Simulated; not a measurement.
# VO2 (Paramontroseite): field gradients as cell or settings change, part 3 of 4

Aim: follow the field gradients at the nuclei of VO2 (Paramontroseite) through further changes. The cell is a structure deposited in the COD. Its positions were relaxed in an earlier run. Planned: z stretched by -3 %, ions relaxed; z stretched by -2 %, ions relaxed; z stretched by -1 %, ions relaxed; z stretched by +1 %, ions relaxed.

DFT, PBE, plane-wave PAW, default files, scalar-relativistic, frozen cores.

## Step 4: Z stretched by -1 %, ions relaxed

File input.yaml:

```yaml
crystal:
  lattice:
    - [9.39, 0.0, 0.0]
    - [0.0, 2.93, 0.0]
    - [0.0, 0.0, 4.8411]
  atoms:
    - { symbol: V, position: [0.1390973074, 0.25, 0.0767755523], spin: 1.0 }
    - { symbol: V, position: [0.8609026926, 0.75, 0.9232244477], spin: 1.0 }
    - { symbol: V, position: [0.3609026926, 0.75, 0.5767755523], spin: 1.0 }
    - { symbol: V, position: [0.6390973074, 0.25, 0.4232244477], spin: 1.0 }
    - { symbol: O, position: [0.7702608775, 0.25, 0.1440126076] }
    - { symbol: O, position: [0.2297391225, 0.75, 0.8559873924] }
    - { symbol: O, position: [0.7297391225, 0.75, 0.6440126076] }
    - { symbol: O, position: [0.2702608775, 0.25, 0.3559873924] }
    - { symbol: O, position: [0.9690037501, 0.25, 0.7987313311] }
    - { symbol: O, position: [0.0309962499, 0.75, 0.2012686688] }
    - { symbol: O, position: [0.5309962499, 0.75, 0.2987313312] }
    - { symbol: O, position: [0.4690037501, 0.25, 0.7012686689] }
magnetization:
  spin_polarized: true
kpoints:
  mp_grid: { grid: [4, 12, 8] }
scf:
  occupations: { method: fermi_dirac, width: 0.05 }
hamiltonian:
  xc: pbe
  pseudopotentials: { kind: paw, frozen_core: stored }
output:
  forces: true
  stress: true
  populations: true
  efg: { quadrupole_moments_barn: { V: -0.052, O: -0.02558 } }
  write_density: true
  write_potential: true
  elf: true
  volumetric_format: npy
relax:
  f_tol: 0.02
  max_steps: 60
```

On the command line:

```bash
> dft run input.yaml --threads 4 --pin off --max-ram 8192MiB --backend cpu --events-out ev --progress --plain --runs-dir out
```

The program printed:

```text
Warning: output.stress: scf.convergence.dr2_threshold = 1e-7 eV (the SCF's general default) is looser than the 1.2e-9 eV advised for a printed stress (1e-10 eV for each atom of the cell: 12). What an SCF threshold leaves in a stress goes as its square root, and in the free energy as the threshold itself, and one threshold admits the most on a small cell: of the crystals measured, under no hybrid functional and no lock of the moments, on runs that ended without the residual-converged pass, on stresses that held no estimate of that error, the worst erred by over 100 MPa in a component at 1e-7 eV an atom and by under 5 at 1e-10. Every solve of this run answers to scf.convergence.dr2_threshold, and the tensor of one is reported: a single SCF on the reported geometry and on this run's grids (its basis.xc_grid and basis.ecutrho_ratio typed), with scf.convergence.dr2_threshold at 1.2e-9 eV or tighter, prints it and tightens no other solve. Else set scf.convergence.dr2_threshold to 1.2e-9 eV or tighter. The threshold is an SCF's pass mark: one that does not reach it within its budget of iterations ends unconverged, or closes short of it on a stop that the run arms, and scf.convergence.dr2_threshold's page says what that costs each kind of run
Warning: RAYON_NUM_THREADS=4 ignored (pool sized by the plan → 4); use --threads N
Engine: dft, x86_64-unknown-linux-gnu
Pseudopotentials: kind: paw
Pseudopotential: V, paw, valence charge 13, recommended cutoff 420 eV (normal), V.paw
Pseudopotential: O, paw, valence charge 6, recommended cutoff 420 eV (normal), O.paw
Functional definition: PBE
  parameter kappa = 0.804
  parameter beta = 0.06672455060314922
  exchange = pbe_x(kappa = kappa, mu = beta*pi^2/3)
  correlation = pbe_c(beta = beta)
Crystal: 12 atoms, lattice volume = 133.192 Å³
Basis set: ecut = 420 eV, 2599 PW (Γ), exchange–correlation on 128×40×72 points (8 copies of the dense FFT grid, shifted against one another)
Bands: 64, of which v1, the nominal top of the filled ones, is band 50 counted from 1 (49 counted from 0)
Symmetry: 8 space group operations
Space group: Pnma (ITA 62), of the structure as read, at distance tolerance 5.1e-5 Å
Magnetic group: BNS 62.441 (UNI 539), of the structure as read, at distance tolerance 5.1e-5 Å
k-points: 105 of 384
Non-local potential: V, projectors of the file, l = 0: 3, l = 1: 2, l = 2: 3, l = 3: 1
Non-local potential: O, projectors of the file, l = 0: 2, l = 1: 2, l = 2: 1
PAW form: soft (Blöchl's): semilocal exchange-correlation on the pseudo side does not see the compensation charge
PAW one-centre angular grid: V, 590 points (default); XC on 64 Gauss nodes
PAW one-centre angular grid: O, 110 points (default); XC on 64 Gauss nodes
Initial density: superposition of atomic densities (chi_scale 0.1, normalization cell, long waves kept (reshape's long-wave potential 0.03 eV rms))
Starting moments: Σ|m| = 4 μB on 4 of 12 sites
Initial wavefunctions: pseudopotential atomic-orbital guess
Functional: x = pbe(κ = 0.804, μ = 0.2195149727645171), c = pbe(β = 0.06672455060314922)
SCF iter   1: F=—  HF=-16197.782405 eV  |F-HF|=—  |Δ(HF+E_count)|=         —  Δρ=2.90e-2 (↑2.90e-2 ↓2.88e-2)  dr2=4.02e0  dr2_m=2.21e-1  M=3.994 μB ∫|m|=4.416 μB  β_m=0.30  ethr=3.10e-3  ⟨swp⟩=5.7  Hψ=46161  notcnv=0
Mixer restart at iter 1: flushing history
preconditioner: auto → Kerker (q_TF=auto, 2.601 Å⁻¹)  [metal: Δε(μ)=0.006 eV  Ē_g=9.649 eV  σ=0.050 eV  W_gap=0.03  n_scr=44 (ndim 8)  ℏωp=26.5 eV  f_vac=0.027  D(μ)=7.97/eV (n_scr^D=82)]
spin=Collinear: Kerker preconditioning applied to the charge; magnetization (m = ρ↑ − ρ↓) channel mixes plain (no charge-response kernel on spin).
SCF iter   2: F=—  HF=-16197.025582 eV  |F-HF|=—  |Δ(HF+E_count)|=   7.57e-1  Δρ=2.42e-2 (↑2.42e-2 ↓2.09e-2)  dr2=2.80e0  dr2_m=1.33e-1  M=3.998 μB ∫|m|=4.518 μB  β_m=0.65  ethr=3.10e-3  ⟨swp⟩=1.4  Hψ=15785  notcnv=0  defer=6
SCF iter   3: F=—  HF=-16197.134985 eV  |F-HF|=—  |Δ(HF+E_count)|=   1.09e-1  Δρ=9.29e-3 (↑8.41e-3 ↓9.29e-3)  dr2=6.85e-1  dr2_m=4.85e-3  M=4.000 μB ∫|m|=4.783 μB  β_m=0.66  ethr=2.80e-3  ⟨swp⟩=2.2  Hψ=21538  notcnv=0  defer=358
SCF iter   4: F=—  HF=-16196.902473 eV  |F-HF|=—  |Δ(HF+E_count)|=   2.33e-1  Δρ=4.65e-3 (↑4.65e-3 ↓4.41e-3)  dr2=1.78e-1  dr2_m=1.22e-3  M=4.000 μB ∫|m|=4.922 μB  β_m=0.83  ethr=6.85e-4  ⟨swp⟩=3.0  Hψ=24157  notcnv=0  defer=422
SCF iter   5: F=—  HF=-16196.965672 eV  |F-HF|=—  |Δ(HF+E_count)|=         —  Δρ=2.51e-3 (↑2.51e-3 ↓1.61e-3)  dr2=2.89e-2  dr2_m=6.56e-4  M=4.000 μB ∫|m|=4.929 μB  β_m=0.83  ethr=1.78e-4  ⟨swp⟩=2.1  Hψ=21633  notcnv=0  defer=422
SCF iter   6: F=—  HF=-16196.977004 eV  |F-HF|=—  |Δ(HF+E_count)|=   1.13e-2  Δρ=9.45e-4 (↑9.45e-4 ↓8.67e-4)  dr2=7.41e-3  dr2_m=7.24e-5  M=4.000 μB ∫|m|=4.927 μB  β_m=0.91  ethr=2.89e-5  ⟨swp⟩=2.0  Hψ=21311  notcnv=0  defer=422
SCF iter   7: F=—  HF=-16196.982226 eV  |F-HF|=—  |Δ(HF+E_count)|=   5.22e-3  Δρ=3.38e-4 (↑2.86e-4 ↓3.38e-4)  dr2=7.46e-4  dr2_m=4.59e-6  M=4.000 μB ∫|m|=4.921 μB  β_m=0.96  ethr=7.41e-6  ⟨swp⟩=2.0  Hψ=19122  notcnv=0  defer=422
SCF iter   8: F=—  HF=-16196.982570 eV  |F-HF|=—  |Δ(HF+E_count)|=   3.44e-4  Δρ=1.37e-4 (↑1.37e-4 ↓1.27e-4)  dr2=8.54e-5  dr2_m=6.85e-7  M=4.000 μB ∫|m|=4.917 μB  β_m=0.98  ethr=7.46e-7  ⟨swp⟩=2.0  Hψ=18965  notcnv=0  defer=422
SCF iter   9: F=—  HF=-16196.982622 eV  |F-HF|=—  |Δ(HF+E_count)|=   5.19e-5  Δρ=5.64e-5 (↑5.02e-5 ↓5.64e-5)  dr2=1.32e-5  dr2_m=1.74e-7  M=4.000 μB ∫|m|=4.917 μB  β_m=0.99  ethr=8.54e-8  ⟨swp⟩=2.0  Hψ=20565  notcnv=0  defer=422
SCF iter  10: F=-16196.982628 eV  HF=-16196.982627 eV  |F-HF|=3.97e-7  |Δ(HF+E_count)|=   5.73e-6  Δρ=1.75e-5 (↑1.46e-5 ↓1.75e-5)  dr2=1.82e-6  dr2_m=1.86e-8  M=4.000 μB ∫|m|=4.916 μB  ethr=1.00e-8  ⟨swp⟩=6.7  Hψ=87056  notcnv=0
SCF 1 converged in 10 iterations: F = -16196.982628 eV  dr2 = 1.82e-6
relax step   1: F+E_penalty+E_count = -16196.98262776 eV  Δ(F+E_penalty+E_count) = +0.000e0 eV  max|allowed force component| = 1.405e-1 eV/Å  Δτ_max = 0.0000 Å  (10 SCF iters, dr2 threshold 1.00e-5 eV, accepted)
[... 15 lines left out ...]
relax step   2: F+E_penalty+E_count = -16196.98836962 eV  Δ(F+E_penalty+E_count) = -5.742e-3 eV  max|allowed force component| = 4.190e-2 eV/Å  Δτ_max = 0.0107 Å  (8 SCF iters, dr2 threshold 1.23e-6 eV, accepted)
[... 11 lines left out ...]
relax step   3: F+E_penalty+E_count = -16196.98920840 eV  Δ(F+E_penalty+E_count) = -8.388e-4 eV  max|allowed force component| = 1.129e-2 eV/Å  Δτ_max = 0.0060 Å  (8 SCF iters, accepted)
NSCF: frozen V_eff on 105 k-points
the search or the solves at the SCF's close seem to have found levels that the self-consistency loop had missed (the run counts 1). By its estimate they hold under 1e-12 electrons; where the run keeps them, the occupations were computed again with them
SCF converged after 8 iterations
Magnetization: 4.0000 μB (52.0000 up, 48.0000 down)
Absolute magnetization: 4.9123 μB (∫|ρ↑−ρ↓|, with the PAW one-centre terms)
Spin contamination: 0.0772 ħ² per cell (⟨S²⟩ above its minimum at these occupations)
Per-site moments (μB) at R_I (Å): [(0.8101679407285376, 0.7566785755568073), (0.8101679407285379, 0.7566785755568077), (0.8101679407285376, 0.7566785755568075), (0.8101679407285376, 0.7566785755568075), (-0.06781347186965324, 0.7566785755568075), (-0.0678134718696533, 0.7566785755568075), (-0.06781347186965331, 0.7566785755568077), (-0.06781347186965304, 0.7566785755568073), (-0.033135608181405644, 0.7769389380689489), (-0.03313560818140565, 0.7769389380689494), (-0.033135608181405804, 0.7769389380689494), (-0.03313560818140567, 0.7769389380689493)]
Free energy (F): -16196.989208 eV
Harris-Foulkes:  -16196.989208 eV  (|F-HF|=7.12e-9)
Internal energy: -16196.931708 eV  (E = F + TS)
E sigma→0 (E₀):  -16196.960458 eV
Entropy (-TS):   -0.057500 eV (-4.792 meV/atom)
Fermi energy:    9.232236 eV
--- Per-component energies (eV) ---
  E_band       = -1068.540537
  E_kinetic    = 2734.249517
  E_local      = -8603.306635  (includes V_loc(G=0)·N_el)
  E_nonlocal   = 186.322148
  E_hartree    = 3540.557447
  E_xc         = -1108.831087
  E_vxc        = -1410.227987  (∫ρ·V_xc dr)
  E_paw        = -5703.663479  (= ΣΔE_a)
  E_vpaw       = -1056.721176  (= ΣTr[D̂ρ^β])
  E_aug_tail   = 0.020410  (compensation charges beyond the density's cutoff)
  E_ewald      = -7242.280029
  E_smearing   = -0.057500  (= −TS)
  E_closure    = 0.000000  (closes the sum)
  Σ components = -16196.989208   (vs F -16196.989208, Δ=0.00e0)
--- Forces (eV/Å), atoms counted from 1 ---
  atom   1  V      0.00113462     0.00000000    -0.00785553
  atom   2  V     -0.00113462     0.00000000     0.00785553
  atom   3  V     -0.00113462     0.00000000    -0.00785553
  atom   4  V      0.00113462     0.00000000     0.00785553
  atom   5  O      0.00528211     0.00000000    -0.01129143
  atom   6  O     -0.00528211     0.00000000     0.01129143
  atom   7  O     -0.00528211     0.00000000    -0.01129143
  atom   8  O      0.00528211     0.00000000     0.01129143
  atom   9  O      0.00614290     0.00000000    -0.00013716
  atom  10  O     -0.00614290     0.00000000     0.00013716
  atom  11  O     -0.00614290     0.00000000    -0.00013716
  atom  12  O      0.00614290     0.00000000     0.00013716
  max |Σ_I F_I| component: 1.73e-18 eV/Å
--- Stress (GPa, compression-positive) ---
       -0.140429       0.000000       0.000000
        0.000000      -6.909070       0.000000
        0.000000       0.000000       0.091777
  P = ⅓ Tr σ = -2.3192 GPa (-23.192 kbar)
--- PAW observables at the nuclei: V_zz in 10²¹ V/m², potentials from the cell's mean, atoms counted from 1 ---
  atom   1  V  V_zz =    +2.732756   η = 0.0926   by run symmetry: allowed   C_q = -3.4360 MHz
            electrostatic potential = -2688.514055 V   contact ρ = 66008.454678 e/Å³   contact ρ_s (e/Å³): all electrons -0.621522, valence +1.217746
  atom   2  V  V_zz =    +2.732756   η = 0.0926   by run symmetry: allowed   C_q = -3.4360 MHz
            electrostatic potential = -2688.514055 V   contact ρ = 66008.454678 e/Å³   contact ρ_s (e/Å³): all electrons -0.621522, valence +1.217746
  atom   3  V  V_zz =    +2.732756   η = 0.0926   by run symmetry: allowed   C_q = -3.4360 MHz
            electrostatic potential = -2688.514055 V   contact ρ = 66008.454678 e/Å³   contact ρ_s (e/Å³): all electrons -0.621522, valence +1.217746
  atom   4  V  V_zz =    +2.732756   η = 0.0926   by run symmetry: allowed   C_q = -3.4360 MHz
            electrostatic potential = -2688.514055 V   contact ρ = 66008.454678 e/Å³   contact ρ_s (e/Å³): all electrons -0.621522, valence +1.217746
  atom   5  O  V_zz =    -2.381038   η = 0.1279   by run symmetry: allowed   C_q = +1.4727 MHz
            electrostatic potential = -622.792114 V   contact ρ = 2157.832395 e/Å³   contact ρ_s (e/Å³): all electrons -0.100625, valence -0.216432
  atom   6  O  V_zz =    -2.381038   η = 0.1279   by run symmetry: allowed   C_q = +1.4727 MHz
            electrostatic potential = -622.792114 V   contact ρ = 2157.832395 e/Å³   contact ρ_s (e/Å³): all electrons -0.100625, valence -0.216432
  atom   7  O  V_zz =    -2.381038   η = 0.1279   by run symmetry: allowed   C_q = +1.4727 MHz
            electrostatic potential = -622.792114 V   contact ρ = 2157.832395 e/Å³   contact ρ_s (e/Å³): all electrons -0.100625, valence -0.216432
  atom   8  O  V_zz =    -2.381038   η = 0.1279   by run symmetry: allowed   C_q = +1.4727 MHz
            electrostatic potential = -622.792114 V   contact ρ = 2157.832395 e/Å³   contact ρ_s (e/Å³): all electrons -0.100625, valence -0.216432
  atom   9  O  V_zz =    -1.194620   η = 0.7397   by run symmetry: allowed   C_q = +0.7389 MHz
            electrostatic potential = -623.031653 V   contact ρ = 2158.742508 e/Å³   contact ρ_s (e/Å³): all electrons -0.025649, valence -0.082180
  atom  10  O  V_zz =    -1.194620   η = 0.7397   by run symmetry: allowed   C_q = +0.7389 MHz
            electrostatic potential = -623.031653 V   contact ρ = 2158.742508 e/Å³   contact ρ_s (e/Å³): all electrons -0.025649, valence -0.082180
  atom  11  O  V_zz =    -1.194620   η = 0.7397   by run symmetry: allowed   C_q = +0.7389 MHz
            electrostatic potential = -623.031653 V   contact ρ = 2158.742508 e/Å³   contact ρ_s (e/Å³): all electrons -0.025649, valence -0.082180
  atom  12  O  V_zz =    -1.194620   η = 0.7397   by run symmetry: allowed   C_q = +0.7389 MHz
            electrostatic potential = -623.031653 V   contact ρ = 2158.742508 e/Å³   contact ρ_s (e/Å³): all electrons -0.025649, valence -0.082180
--- Band table (eV; the first three rows and the last of 210) ---
  k-point 0 ↑: bands = ["-56.8502", "-56.8456", "-56.8374", "-56.8328", "-30.7573", "-30.7234", "-30.6936", "-30.6721", "-30.6606", "-30.6224", "-30.6162", "-30.5972", "-30.5908", "-30.5797", "-30.5682", "-30.5571", "-10.7109", "-10.0854", "-9.9853", "-9.4900", "-9.1565", "-8.9880", "-8.9351", "-8.8528", "1.9201", "2.4778", "2.5036", "2.6824", "3.3170", "3.4014", "3.4609", "3.5825", "3.5955", "3.8336", "3.9055", "4.0897", "4.7776", "5.2145", "5.3450", "5.3859", "5.6372", "5.8777", "6.1454", "6.3039", "6.3893", "7.0626", "7.0860", "7.1342", "8.5862", "8.6032", "9.0351", "9.0576", "9.2964", "9.3437", "9.4145", "9.6122", "9.8488", "9.9290", "10.3989", "10.7627", "11.4137", "12.1889", "12.6809", "12.9285"]
[... 3 lines left out ...]
--- Relaxed structure (3 steps of the walk, 3 accepted, 0 SCFs on fresh bases) ---
  F+E_penalty+E_count = -16196.98920840 eV   max|allowed force component| = 1.129e-2 eV/Å
  atoms:
    - { symbol: V, position: [0.1382903772150557, 0.25, 0.07789531206295376] }
    - { symbol: V, position: [0.8617096227849443, 0.75, 0.9221046879370461] }
    - { symbol: V, position: [0.3617096227849444, 0.75, 0.5778953120629539] }
    - { symbol: V, position: [0.6382903772150558, 0.25, 0.42210468793704614] }
    - { symbol: O, position: [0.7708077983854091, 0.25, 0.1436985434692083] }
    - { symbol: O, position: [0.22919220161459106, 0.75, 0.8563014565307918] }
    - { symbol: O, position: [0.729192201614591, 0.75, 0.6436985434692083] }
    - { symbol: O, position: [0.27080779838540897, 0.25, 0.3563014565307917] }
    - { symbol: O, position: [0.9695634550260349, 0.25, 0.7955013262426718] }
    - { symbol: O, position: [0.030436544973965085, 0.75, 0.20449867375732825] }
    - { symbol: O, position: [0.5304365449739651, 0.75, 0.2955013262426718] }
    - { symbol: O, position: [0.46956345502603497, 0.25, 0.7044986737573283] }
--- Löwdin populations: 12 sites ---
  site symbol       q [e]    m [muB]
     0      V     11.6444     1.1198
     1      V     11.6444     1.1198
     2      V     11.6444     1.1198
     3      V     11.6444     1.1198
     4      O      6.6514    -0.0873
     5      O      6.6514    -0.0873
     6      O      6.6514    -0.0873
     7      O      6.6514    -0.0873
     8      O      6.6192    -0.0411
     9      O      6.6192    -0.0411
    10      O      6.6192    -0.0411
    11      O      6.6192    -0.0411
  spilling = 0.003401 (of n_electrons = 100.000000)
```

Run time: 33 s. Hardware: 4 threads of AMD EPYC 9R45 (Zen 5), shared host; peak memory 1.8 GiB.

Step by step:

```
step  energy change (eV)  largest force component (eV/Å)
   1              0.0000                           0.140
   2             -0.0057                           0.042
   3             -0.0066                           0.011
```

Atom 11 and its like (O) moved farthest, 0.016 Å; the mean move was 0.010 Å.

State: no gap over 0.1 eV on the mesh, largest force 0.012 eV/Å, pressure -2.3 GPa, net moment 4.00 μB.

Beside the values of step 2 (V_zz in 10²¹ V/m²):

```
site         atoms  V_zz, step 2  V_zz, step 4  η, step 2  η, step 4  m, step 2 (μB)  m, step 4 (μB)
   V    1, 2, 3, …          2.80          2.73       0.10       0.09            0.80            0.81
  O5    5, 6, 7, …         -2.44         -2.38       0.08       0.13           -0.07           -0.07
  O9  9, 10, 11, …         -1.01         -1.19       0.78       0.74           -0.03           -0.03
```

The sizes of the gradients above 0.15 moved by 2.5 % in the median, 19 % at the site that moves most (small gradients counted from 0.15; O9, -1.01 to -1.19). With rigid cores the core electrons don't respond to the crystal's field.

(Part 3 of 4 ends here.)
